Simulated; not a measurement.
# SiNi3: equation of state with PBEsol

SiNi3:

```
Ni Si
1.0
     3.54200    0.00000    0.00000
     0.00000    3.54200    0.00000
     0.00000    0.00000    3.54200
Ni Si
3 1
Cartesian
  1.7710 1.7710 0.0000
  1.7710 0.0000 1.7710
  0.0000 1.7710 1.7710
  0.0000 0.0000 0.0000
```

```
Program             : unnamed code
Task                : equation of state
Functional          : PBEsol
Potentials or basis : all-electron LAPW, scalar-relativistic
Basis error allowed : 0.001 eV/atom
k mesh              : 8 × 8 × 8
Occupations         : fermi-dirac, width 0.05 eV
Spin                : collinear spin, ferromagnetic start
Starting moments    : [1.0, 1.0, 1.0, 0.0] μB
```

```yaml
Equilibrium_volume: "10.36 Å³/atom (rough: see the caveat)"
Bulk_modulus: 241 GPa (rough)
```

Energy against volume, from the lowest point:
```
volume (Å³/atom)  energy (meV/atom)
          10.443               0.00
          10.665               5.75
          10.887              17.55
          11.109              34.71
          11.331              56.58
          11.554              82.63
          11.776             112.35
```

All runs of the series together: 2.2 min on 4 threads of Arm Neoverse V1, on a shared host.

Caveat: the minimum lies near or beyond the end of the volumes run; the starting moments weren't kept.
